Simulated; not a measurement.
Bi2Pd (Urvantsevite):

```
Bi Pd
1.0
    -1.68100    1.68100    6.49150
     1.68100   -1.68100    6.49150
     1.68100    1.68100   -6.49150
Bi Pd
2 1
Direct
  0.63700 0.63700 0.00000
  0.36300 0.36300 0.00000
  0.00000 0.00000 0.00000
```

```yaml
Program: an electronic-structure code
Task: relaxation of cell and atoms
Functional: PBEsol
Dispersion: D4
Potentials_or_basis: built-in PAW
Cutoff: "420 eV (not typed: the program's choice for these potentials)"
k_mesh: 11 × 11 × 11
Occupations: fermi-dirac, width 0.05 eV
Spin: no spin polarisation
```

At the start: volume 24.46 Å³/atom.

**Question.** Where does the relaxation end?

**Answer.** It ends after 6 steps and the volume is 23.39 Å³/atom (-4.4 %); space group I4/mmm (No. 139, to 0.05 Å).

Step by step:
| step | energy change (eV) | largest force (eV/Å) | volume (Å³) |
| --- | --- | --- | --- |
| 1 | 0.0000 | 0.1074 | 73.37 |
| 2 | -0.0325 | 0.0055 | 70.63 |
| 3 | -0.0337 | 0.0018 | 70.08 |
| 4 | -0.0338 | 0.0045 | 70.14 |
| 5 | -0.0338 | 0.0004 | 70.16 |
| 6 | -0.0331 | 0.0001 | 70.16 |

Final structure:
```
Bi Pd
1.0
    -1.66634    1.66634    6.31677
     1.66634   -1.66634    6.31677
     1.66634    1.66634   -6.31677
Bi Pd
2 1
Direct
  0.63888 0.63888 0.00000
  0.36112 0.36112 0.00000
  0.00000 0.00000 0.00000
```

Caveat: the plane-wave basis is chosen anew once the cell has moved, so the energies of steps on either side of that aren't comparable; the PAW data sets come from PBE, with cores solved anew for the run's functional, which leaves a small shift of forces and pressure.

Run time: the PBEsol+D4 cell relaxation behind this (3 atoms in its input) took 29 s of wall time on 2 threads of Intel Xeon Platinum 8488C (Sapphire Rapids), with a peak memory of 0.57 GiB. The command was `dft run input.yaml --threads 2 --pin off --max-ram 5632MiB --backend cpu --events-out ev --progress --plain --runs-dir out`. The host was shared, and the program was a development build.
